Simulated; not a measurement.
The system is MnSe.

```
Se Mn
1.0
     0.00000    2.73429    2.73429
     2.73429    0.00000    2.73429
     2.73429    2.73429    0.00000
Se Mn
1 1
Direct
  0.50000 0.50000 0.50000
  0.00000 0.00000 0.00000
```

The cell is a database's computed one.

Base run:

* Program: an electronic-structure code
* Functional: PBEsol
* Potentials or basis: built-in PAW
* Cutoff: 420 eV (not typed: the program's choice for these potentials)
* k mesh: 8 × 8 × 8
* Occupations: fermi-dirac, width 0.05 eV
* Spin: collinear spin, ferromagnetic start
* Starting moments: [0.0, 4.0] μB

Its results: band gap on the k mesh none (metal or under the smearing width); pressure -6.2 GPa; net moment 4.69 μB per cell; site moments Se +0.10; Mn +4.26 μB.

Task: The run is repeated on the same cell with these changes: hubbard terms from none to Mn d U = 6 eV; hubbard projectors from none to ortho-atomic (the default). What comes out?

Result: Band gap on the k mesh 0.19 eV, indirect (least direct gap 1.88 eV); pressure 1.9 GPa; net moment 5.00 μB per cell; site moments Se +0.04; Mn +4.62 μB.

The U term pushes filled and empty states of the shell apart.

Caveats: a cell with one magnetic atom can't hold antiferromagnetic order, which such compounds often take; the PAW data sets come from PBE, with cores solved anew for the run's functional, which leaves a small shift of forces and pressure; semilocal functionals often make such compounds metallic where correlation or magnetic order opens a gap, which also shifts bond lengths (some runs); the magnetic or orbital state may not be the lowest (some runs).

Wall time of the runs with 2 atoms in the input: PBEsol+U band structure, 6.4 s; PBEsol band structure, 7.5 s. They ran on 2 threads of Arm Neoverse V1. Launch command: `dft run input.yaml --threads 2 --pin off --max-ram 5632MiB --backend cpu --events-out ev --progress --plain --runs-dir out`. Each time covers all that its run computed. The hosts were shared, and the program was a development build.
